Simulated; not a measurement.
Te$_{2}$Rh (P-3m1), clamped-ion strain scan

Method: DFT PBE+D3(BJ), scalar-relativistic, plane waves, PAW. Cutoff 420 eV, Γ-centred 15×15×10 k-points, Gaussian smearing of 0.15 eV. No spin polarisation. Energies are free energies at this smearing, counted from the undisturbed cell; pressure is positive in compression.

The undisturbed cell (as given, not relaxed at this level; it stands at 0.1 GPa, and it needn't be the usual structure):

```xyz
3
Lattice="3.9200 0.0000 0.0000 -1.9600 3.3948 0.0000 0.0000 0.0000 5.4100" Properties=species:S:1:pos:R:3 pbc="T T T"
Te    0.0000    2.2632    1.3525
Te    1.9600    1.1316    4.0575
Rh    0.0000    0.0000    0.0000
```

The cell is strained by ε times the Voigt pattern (0, 0, 1, 0, 0, 0) (xx, yy, zz, yz, xz, xy; engineering shear) with fractional coordinates fixed. The cell is metallic on the mesh throughout.

```tsv
ε	ΔE (meV/atom)	stress summed along the pattern (GPa, tension positive)	pressure (GPa)
-0.0200	1.6	-1.53	1.9
-0.0100	0.1	-0.54	1.0
0.0000	0.0	0.42	0.1
0.0050	0.5	0.88	-0.3
0.0150	2.5	1.78	-1.1
```

Cost: 5 of the runs behind this (PBE+D3(BJ) single point; inputs of 3 atoms) took 26 to 28 s of wall time each (median 27 s), on one thread (processor not recorded). Launch command: `dft run input.yaml --threads 1 --pin off --max-ram 1228MiB --backend cpu --events-out ev --progress --plain --runs-dir out`. The program was a development build.
